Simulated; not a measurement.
Geometry optimisation: input, command and trajectory.

```yaml
crystal:
  lattice:
    - [3.896075142, -3.896075142, 5.5019999428]
    - [-3.896075142, -3.896075142, -5.5019999428]
    - [3.896075142, 3.896075142, -5.5019999428]
  atoms:
    - { symbol: Al, position: [0.5, 0.0, 0.0] }
    - { symbol: Al, position: [0.0, 0.0, 0.5] }
    - { symbol: Al, position: [0.0, 0.5, 0.0] }
    - { symbol: Al, position: [0.5, 0.5, 0.5] }
    - { symbol: Ga, position: [0.5, 0.5, 0.0] }
    - { symbol: Ga, position: [0.0, 0.5, 0.5] }
    - { symbol: Ga, position: [0.0, 0.0, 0.0] }
    - { symbol: Ga, position: [0.5, 0.0, 0.5] }
    - { symbol: P, position: [0.75, 0.1244217228, 0.3744217228] }
    - { symbol: P, position: [0.25, 0.1244217228, 0.8744217228] }
    - { symbol: P, position: [0.25, 0.6244217228, 0.3744217228] }
    - { symbol: P, position: [0.75, 0.6244217228, 0.8744217228] }
    - { symbol: P, position: [0.75, 0.1255782772, 0.8755782772] }
    - { symbol: P, position: [0.25, 0.1255782772, 0.3755782772] }
    - { symbol: P, position: [0.25, 0.6255782772, 0.8755782772] }
    - { symbol: P, position: [0.75, 0.6255782772, 0.3755782772] }
    - { symbol: O, position: [0.7713938762, 0.3906687837, 0.6387107242] }
basis:
  ecutwfc: 420
  xc_grid: 2
kpoints:
  mp_grid: { grid: [3, 3, 3], shift: [0.0, 0.0, 0.0] }
hamiltonian:
  xc: pbe
scf:
  occupations: { method: gaussian, width: 0.02 }
output:
  forces: true
  stress: false
  eigenvalues: true
  write_density: true
  write_potential: true
  elf: true
  volumetric_format: npy
relax:
  adjacent_minimum: "off"
  f_tol: 0.02
  max_steps: 60
```

```bash
dft run input.yaml --threads 4 --pin off --max-ram 8192MiB --backend cpu --events-out ev --progress --plain --runs-dir out
```

Theory: DFT PBE, scalar-relativistic, plane waves, PAW.

The cell holds a point defect: O interstitial, neutral.

Of 25 frames 10 are shown, positions in Å and forces in eV/Å; the SCF threshold varies from step to step. The mark taken_back stands on steps that the optimiser undid.

```xyz
17
Lattice="3.8961 -3.8961 5.5020 -3.8961 -3.8961 -5.5020 3.8961 3.8961 -5.5020" Properties=species:S:1:pos:R:3:forces:R:3 pbc="T T T" step=1 free_energy_over_end_meV_per_atom=197.34
Al    1.9480   -1.9480    2.7510    0.1023   -0.0349    0.0759
Al    1.9480    1.9480   -2.7510   -0.1109   -0.0173    0.1260
Al   -1.9480   -1.9480   -2.7510   -0.9688    0.0072    0.7154
Al    1.9480   -1.9480   -2.7510    0.8374   -0.0143    0.6006
Ga    0.0000   -3.8961    0.0000    0.0413   -0.1212   -0.0471
Ga    0.0000    0.0000   -5.5020   -0.0291    0.4765   -0.2838
Ga    0.0000    0.0000    0.0000    0.0235    0.1337   -0.0898
Ga    3.8961    0.0000    0.0000    0.0030   -0.4013   -0.2672
P     3.8961   -1.9480    1.3819   -0.0110    0.0577    0.3810
P     3.8961    1.9480   -4.1201   -0.0035   -0.0059   -0.0598
P     0.0000   -1.9480   -4.1201    0.0069   -0.0229    0.0752
P     3.8961   -1.9480   -4.1201   -0.0764    0.0123   -0.5502
P     5.8441    0.0000   -1.3819    0.3007    0.3453    0.0255
P     1.9480    0.0000   -1.3819   -0.2426    0.2203   -0.0130
P     1.9480    0.0000   -6.8839    0.4125   -0.3722   -0.0082
P     1.9480   -3.8961   -1.3819   -0.3995   -0.2957   -0.0467
O     3.9718   -2.0390   -1.4194    0.1142    0.0329   -0.6335
17
Lattice="3.8961 -3.8961 5.5020 -3.8961 -3.8961 -5.5020 3.8961 3.8961 -5.5020" Properties=species:S:1:pos:R:3:forces:R:3 pbc="T T T" step=4 free_energy_over_end_meV_per_atom=134.36
Al    1.9753   -1.9624    2.7266    0.0661   -0.0041   -0.0203
Al    1.9256    1.9261   -2.7617   -0.0686   -0.0040   -0.0563
Al   -2.2439   -1.9577   -2.5318    0.7385    0.0227    0.0844
Al    2.2467   -1.9683   -2.5465   -0.5904    0.0374    0.0752
Ga    0.0149   -3.8697   -0.0183    0.0128    0.1951    0.0512
Ga   -0.0012    0.0616   -5.5684    0.0480   -0.4137    0.3768
Ga    0.0222   -0.0233   -0.0458   -0.0157   -0.1368    0.0770
Ga    3.9068    0.0434    0.0238   -0.0143    0.4343    0.4152
P     3.9014   -1.9323    1.3753    0.0186   -0.0360   -0.2482
P     3.8950    1.9531   -4.1233    0.0242    0.0262    0.0401
P    -0.0147   -1.9199   -3.9617   -0.0339    0.0123   -0.1647
P     3.8724   -1.9436   -4.3027    0.0277   -0.0127   -0.0894
P     5.8792    0.0939   -1.3273   -0.1254   -0.2515   -0.1128
P     1.9429    0.0637   -1.3410    0.0534   -0.0414   -0.0450
P     2.0236   -0.1197   -6.8387   -0.1563    0.2015   -0.0360
P     1.8900   -3.9993   -1.3516    0.0421    0.0119    0.0246
O     3.9043   -2.0689   -1.8382   -0.0273   -0.0416   -0.3724
17
Lattice="3.8961 -3.8961 5.5020 -3.8961 -3.8961 -5.5020 3.8961 3.8961 -5.5020" Properties=species:S:1:pos:R:3:forces:R:3 pbc="T T T" step=6 free_energy_over_end_meV_per_atom=78.96
Al    2.0204   -1.9571    2.7682    0.0894    0.0181   -0.0232
Al    1.8892    1.9365   -2.7416   -0.0686    0.0131   -0.0131
Al   -2.0982   -1.9576   -2.5792    0.4879   -0.0505    0.2889
Al    2.1279   -1.9616   -2.5745   -0.8694   -0.0269    0.0587
Ga    0.0154   -3.7822    0.0112    0.0459    0.2779    0.0660
Ga    0.0027   -0.0827   -5.4499   -0.0090   -0.1569    0.1905
Ga    0.0131   -0.0737   -0.0242    0.0452   -0.2201    0.0741
Ga    3.8996    0.1160    0.0913   -0.0038   -0.0715    0.0167
P     3.9014   -1.9504    1.3334   -0.0085    0.0559   -0.0049
P     3.9054    1.9743   -4.0417   -0.0025    0.0160    0.0687
P    -0.0081   -1.9368   -3.9137   -0.0535    0.0707    0.0888
P     3.8503   -1.9339   -4.3314   -0.2012   -0.1722    1.5301
P     5.8624    0.0634   -1.3130   -0.2077   -0.1228   -0.0079
P     1.9473    0.0599   -1.3225    0.1924   -0.1135    0.0020
P     1.9954   -0.0890   -6.7982   -0.1835    0.1367   -0.0184
P     1.9166   -3.9860   -1.3088    0.2027    0.1523   -0.0154
O     3.8995   -2.0622   -2.2367    0.5440    0.1934   -2.3014
17
Lattice="3.8961 -3.8961 5.5020 -3.8961 -3.8961 -5.5020 3.8961 3.8961 -5.5020" Properties=species:S:1:pos:R:3:forces:R:3 pbc="T T T" step=9 free_energy_over_end_meV_per_atom=17.42
Al    2.0285   -1.9370    2.8571   -0.0128   -0.0002   -0.0008
Al    1.9328    1.9549   -2.6669   -0.0174   -0.0081   -0.0011
Al   -2.0208   -1.9637   -2.5342    0.2480   -0.0183    0.5764
Al    2.0043   -1.9665   -2.6440    0.0013    0.0105   -0.2160
Ga    0.0672   -3.7736    0.0658    0.0709   -0.2156   -0.0543
Ga    0.0124   -0.0540   -5.3849    0.0195    0.0498    0.0530
Ga    0.0466   -0.1119    0.0042    0.0738    0.1357   -0.0729
Ga    3.8962    0.0517    0.1062    0.0088   -0.0191    0.0734
P     3.9188   -1.9425    1.4365    0.0100   -0.0271   -0.0403
P     3.9362    1.9735   -3.9752    0.0117    0.0003    0.0255
P    -0.1045   -1.9511   -3.9372   -0.1310   -0.0356   -0.0929
P     3.6185   -1.9623   -4.3962   -0.8862    0.1044   -0.1292
P     5.8545    0.0290   -1.2745    0.0341   -0.0449    0.0049
P     1.9879   -0.0026   -1.3322   -0.0229   -0.0166    0.0026
P     1.9978   -0.0365   -6.7339   -0.0416    0.0428   -0.0042
P     1.9816   -3.9049   -1.2981    0.0013    0.0101   -0.0012
O     3.9825   -2.0260   -2.7241    0.6329    0.0319   -0.1228
17
Lattice="3.8961 -3.8961 5.5020 -3.8961 -3.8961 -5.5020 3.8961 3.8961 -5.5020" Properties=species:S:1:pos:R:3:forces:R:3 pbc="T T T" step=12 free_energy_over_end_meV_per_atom=7.43
Al    2.0029   -1.9393    2.8578   -0.0140   -0.0112   -0.0226
Al    1.9569    1.9520   -2.6669    0.0285   -0.0104   -0.0311
Al   -1.9578   -1.9618   -2.4199   -0.0992    0.0058   -0.0571
Al    1.9634   -1.9619   -2.6916   -0.2856    0.0046    0.2485
Ga    0.0820   -3.8208    0.0464   -0.0290   -0.0414   -0.0874
Ga    0.0018   -0.0410   -5.3631    0.0100    0.0004    0.0500
Ga    0.0644   -0.0767    0.0005   -0.0202    0.0538   -0.0556
Ga    3.8893    0.0338    0.1273    0.0046    0.0195    0.0644
P     3.9189   -1.9460    1.4656   -0.0155   -0.0150   -0.0128
P     3.9402    1.9629   -4.0101    0.0057   -0.0023    0.0166
P    -0.1473   -1.9545   -3.9316   -0.0413   -0.0152   -0.0795
P     3.4820   -1.9566   -4.4113    0.5043    0.0097    0.2492
P     5.8521    0.0437   -1.2408    0.0244    0.0535    0.0258
P     2.0040   -0.0136   -1.3393   -0.0279    0.0075   -0.0031
P     1.9807   -0.0514   -6.7112    0.0051   -0.0690    0.0465
P     2.0036   -3.8928   -1.3155   -0.0235   -0.0012   -0.0154
O     4.1032   -1.9994   -2.8279   -0.0264    0.0108   -0.3367
17
Lattice="3.8961 -3.8961 5.5020 -3.8961 -3.8961 -5.5020 3.8961 3.8961 -5.5020" Properties=species:S:1:pos:R:3:forces:R:3 pbc="T T T" step=14 free_energy_over_end_meV_per_atom=2.30
Al    1.9950   -1.9284    2.8490    0.0120   -0.0178   -0.0190
Al    1.9629    1.9623   -2.6898   -0.0049   -0.0056   -0.0353
Al   -1.8693   -1.9902   -2.3698    0.1720    0.0258   -0.0187
Al    1.7870   -1.9487   -2.7283   -0.2683    0.0073    0.0132
Ga    0.1099   -3.8582    0.1118   -0.0296    0.0547   -0.0226
Ga   -0.0081   -0.0010   -5.4170    0.0061   -0.0047    0.0577
Ga    0.0408   -0.0049    0.0157   -0.0027   -0.0359   -0.0208
Ga    3.8725    0.0074    0.0775    0.0168   -0.0148    0.0307
P     3.9118   -1.9408    1.4510   -0.0071   -0.0006   -0.0134
P     3.9445    1.9935   -4.0251    0.0125    0.0088    0.0127
P    -0.2078   -1.9511   -4.0287   -0.0480   -0.0012   -0.0360
P     3.5360   -1.9487   -4.2596    0.0752    0.0126    0.0201
P     5.8574    0.0526   -1.2540    0.0228    0.0401    0.0325
P     1.9666   -0.0088   -1.3651    0.0032   -0.0042    0.0022
P     2.0279   -0.0866   -6.6639    0.0264   -0.0424    0.0318
P     1.9721   -3.8754   -1.3404    0.0228    0.0103   -0.0092
O     4.2411   -2.0962   -2.7948   -0.0091   -0.0332   -0.0260
17
Lattice="3.8961 -3.8961 5.5020 -3.8961 -3.8961 -5.5020 3.8961 3.8961 -5.5020" Properties=species:S:1:pos:R:3:forces:R:3 pbc="T T T" step=17 free_energy_over_end_meV_per_atom=12.33 taken_back
Al    1.9854   -1.9204    2.8347    0.0526   -0.0071   -0.0066
Al    1.9654    1.9781   -2.7091   -0.0735   -0.0069    0.0295
Al   -1.7419   -2.0306   -2.2883    1.4160    0.2856    0.2587
Al    1.5405   -1.9143   -2.7941    1.0758    0.0155    0.0247
Ga    0.1410   -3.9013    0.1980    0.1205    0.1241    0.0708
Ga   -0.0276    0.0593   -5.4977    0.0276   -0.0246    0.0455
Ga    0.0067    0.0796    0.0582    0.0838   -0.0282   -0.0211
Ga    3.8468   -0.0301    0.0171    0.0130   -0.0127   -0.0358
P     3.9029   -1.9355    1.4306    0.0097    0.0172    0.0078
P     3.9424    2.0252   -4.0330    0.0275    0.0121   -0.0024
P    -0.3036   -1.9387   -4.1682   -0.1510    0.0116    0.0177
P     3.6231   -1.9406   -4.0638   -1.2404    0.0879   -0.7908
P     5.8649    0.0689   -1.2609    0.0130   -0.1118    0.0099
P     1.9082   -0.0028   -1.3896   -0.1161   -0.0206    0.0094
P     2.0872   -0.1462   -6.5984    0.0124    0.0289    0.0398
P     1.9216   -3.8348   -1.3809   -0.0354    0.0270    0.0051
O     4.4774   -2.2391   -2.7860   -1.2351   -0.3980    0.3381
17
Lattice="3.8961 -3.8961 5.5020 -3.8961 -3.8961 -5.5020 3.8961 3.8961 -5.5020" Properties=species:S:1:pos:R:3:forces:R:3 pbc="T T T" step=20 free_energy_over_end_meV_per_atom=0.06
Al    1.9838   -1.8818    2.8635    0.0058    0.0096    0.0104
Al    1.9593    2.0174   -2.6794   -0.0101   -0.0007    0.0040
Al   -1.7973   -2.0640   -2.3768    0.0007   -0.0144    0.0477
Al    1.6968   -1.8999   -2.7430    0.0395    0.0016   -0.0012
Ga    0.1755   -3.8278    0.2327   -0.0037   -0.0229   -0.0047
Ga    0.0043    0.0474   -5.4225    0.0301    0.0097   -0.0261
Ga   -0.0609    0.0449   -0.0379   -0.0100    0.0195   -0.0127
Ga    3.8413   -0.0058    0.0469    0.0020    0.0031   -0.0101
P     3.9025   -1.9106    1.4631    0.0019   -0.0006    0.0081
P     3.9377    2.0839   -4.0118   -0.0012    0.0072    0.0071
P    -0.2179   -1.9411   -4.0956   -0.0027    0.0070    0.0030
P     3.5574   -1.9504   -4.1832   -0.0067   -0.0086    0.0085
P     5.7832    0.0219   -1.3441   -0.0050   -0.0061   -0.0048
P     1.9114    0.0309   -1.3693   -0.0045   -0.0001   -0.0045
P     2.1035   -0.1132   -6.5577   -0.0023    0.0000   -0.0110
P     1.9666   -3.8157   -1.3224   -0.0049   -0.0001    0.0044
O     4.3932   -2.4593   -2.8938   -0.0290   -0.0044   -0.0179
17
Lattice="3.8961 -3.8961 5.5020 -3.8961 -3.8961 -5.5020 3.8961 3.8961 -5.5020" Properties=species:S:1:pos:R:3:forces:R:3 pbc="T T T" step=22 free_energy_over_end_meV_per_atom=0.01
Al    1.9803   -1.8798    2.8608   -0.0009    0.0013   -0.0037
Al    1.9582    2.0214   -2.6791   -0.0011    0.0000    0.0007
Al   -1.7986   -2.0692   -2.3709   -0.0090   -0.0031    0.0055
Al    1.7055   -1.8968   -2.7391    0.0062   -0.0002   -0.0008
Ga    0.1796   -3.8311    0.2364    0.0024    0.0011    0.0013
Ga    0.0107    0.0501   -5.4215    0.0002    0.0035   -0.0054
Ga   -0.0716    0.0457   -0.0484   -0.0006   -0.0027   -0.0012
Ga    3.8363    0.0025    0.0521    0.0010    0.0020    0.0018
P     3.9017   -1.9067    1.4640   -0.0008    0.0028    0.0017
P     3.9343    2.0868   -4.0155    0.0008   -0.0002   -0.0004
P    -0.2137   -1.9342   -4.0866    0.0027   -0.0044   -0.0029
P     3.5595   -1.9557   -4.1853   -0.0036    0.0066    0.0104
P     5.7701    0.0212   -1.3504   -0.0003   -0.0049    0.0013
P     1.9087    0.0359   -1.3677   -0.0016   -0.0005   -0.0032
P     2.1075   -0.1180   -6.5542   -0.0011    0.0033   -0.0028
P     1.9703   -3.8138   -1.3190    0.0032    0.0000    0.0025
O     4.4014   -2.4817   -2.9070    0.0023   -0.0045   -0.0048
17
Lattice="3.8961 -3.8961 5.5020 -3.8961 -3.8961 -5.5020 3.8961 3.8961 -5.5020" Properties=species:S:1:pos:R:3:forces:R:3 pbc="T T T" step=25 free_energy_over_end_meV_per_atom=0.00
Al    1.9761   -1.8768    2.8610    0.0002    0.0002   -0.0003
Al    1.9575    2.0247   -2.6777   -0.0006   -0.0004    0.0002
Al   -1.7977   -2.0731   -2.3713   -0.0033   -0.0011   -0.0008
Al    1.7103   -1.8928   -2.7357    0.0014    0.0002   -0.0001
Ga    0.1837   -3.8309    0.2398   -0.0006    0.0005   -0.0002
Ga    0.0132    0.0533   -5.4183    0.0002    0.0009   -0.0007
Ga   -0.0820    0.0452   -0.0543    0.0004   -0.0003    0.0006
Ga    3.8325    0.0061    0.0555    0.0003    0.0002    0.0000
P     3.8998   -1.9032    1.4670   -0.0002    0.0010    0.0005
P     3.9315    2.0890   -4.0170    0.0002    0.0005   -0.0012
P    -0.2080   -1.9311   -4.0830   -0.0010   -0.0010    0.0000
P     3.5611   -1.9577   -4.1859   -0.0012    0.0014    0.0014
P     5.7597    0.0190   -1.3563    0.0000   -0.0015   -0.0001
P     1.9048    0.0403   -1.3648   -0.0003   -0.0007   -0.0009
P     2.1099   -0.1187   -6.5495   -0.0005    0.0004   -0.0009
P     1.9740   -3.8108   -1.3167    0.0012    0.0001    0.0008
O     4.4139   -2.5058   -2.9241    0.0039   -0.0001    0.0017
```

The run took 7.6 min on 4 threads of AMD EPYC 7R43 64-Core Processor (Zen 3), with other jobs on the host, peak memory 1.3 GiB.